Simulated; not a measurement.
# Relaxing AlAu

Level of theory: DFT PBE, scalar-relativistic, plane waves, PAW. Cutoff 420 eV, Γ-centred k mesh, Gaussian smearing, no spin polarisation in the final step.

The start is a database structure of AlAu, space group P2_1/m (No. 11).

```xyz
8
Lattice="6.2694 0.0000 0.0000 0.0000 3.5032 0.0000 -0.1661 0.0000 6.2676" Properties=species:S:1:pos:R:3 pbc="T T T"
Al    3.3876    2.6274    5.1615
Al    2.7157    0.8758    1.1061
Al    5.7247    2.6274    2.0185
Al    0.3786    0.8758    4.2492
Au    1.8697    2.6274    3.0414
Au    4.2336    0.8758    3.2263
Au    1.0051    2.6274    6.2670
Au    5.0982    0.8758    0.0006
```

Steps on the 6×10×6 mesh (8 atoms). 7 of 8 steps are shown, and the free energy counts from the last. Trial steps that were taken back and renewals of the plane-wave basis can be among the rows.

| step | ΔF (meV/atom) | V (Å³/atom) | P (GPa) | largest force component (eV/Å) |
| --- | --- | --- | --- | --- |
| 1 | 6.4 | 17.21 | 3.29 | 0.060 |
| 2 | 3.8 | 17.99 | -1.80 | 0.131 |
| 3 | 1.4 | 17.70 | -0.15 | 0.050 |
| 4 | 0.5 | 17.67 | 0.01 | 0.028 |
| 5 | 3.4 | 17.66 | 0.10 | 0.124 |
| 6 | 0.2 | 17.70 | -0.04 | 0.021 |
| 8 | 0.0 | 17.69 | 0.01 | 0.006 |

A final relaxation ran on a 6×10×6 mesh. The relaxed crystal, Pnma (No. 62):

```cif
data_structure
_symmetry_space_group_name_H-M 'Pnma'
_symmetry_Int_Tables_number 62
_cell_length_a 6.2413
_cell_length_b 3.5633
_cell_length_c 6.3625
_cell_angle_alpha 90.000
_cell_angle_beta 90.000
_cell_angle_gamma 90.000
_cell_volume 141.50
loop_
_atom_site_label
_atom_site_type_symbol
_atom_site_symmetry_multiplicity
_atom_site_Wyckoff_symbol
_atom_site_fract_x
_atom_site_fract_y
_atom_site_fract_z
_atom_site_occupancy
Al1 Al 4 c 0.32273 0.75000 0.42863 1
Au1 Au 4 c 0.99195 0.75000 0.68814 1
```

```yaml
Volume_per_atom: 17.69 Å³
Density: 10.51 g/cm³
Energy_over_the_elements: -0.40 eV/atom
Gap_on_the_6×10×6_mesh: 0 eV (a metal)
```

Energies over the elements count from the elements' standard structures at the same level, with no empirical corrections.

The final run used a 6×10×6 mesh on its 8-atom cell and 0.10 eV smearing. For metals, differences of a few meV/atom aren't resolved. Spin–orbit coupling is left out.

Symmetry constrained the relaxation, so the result can be a saddle point.

Cost: 2 runs of about 7.5 core-minutes in all, on Arm Neoverse V1 (shared hosts).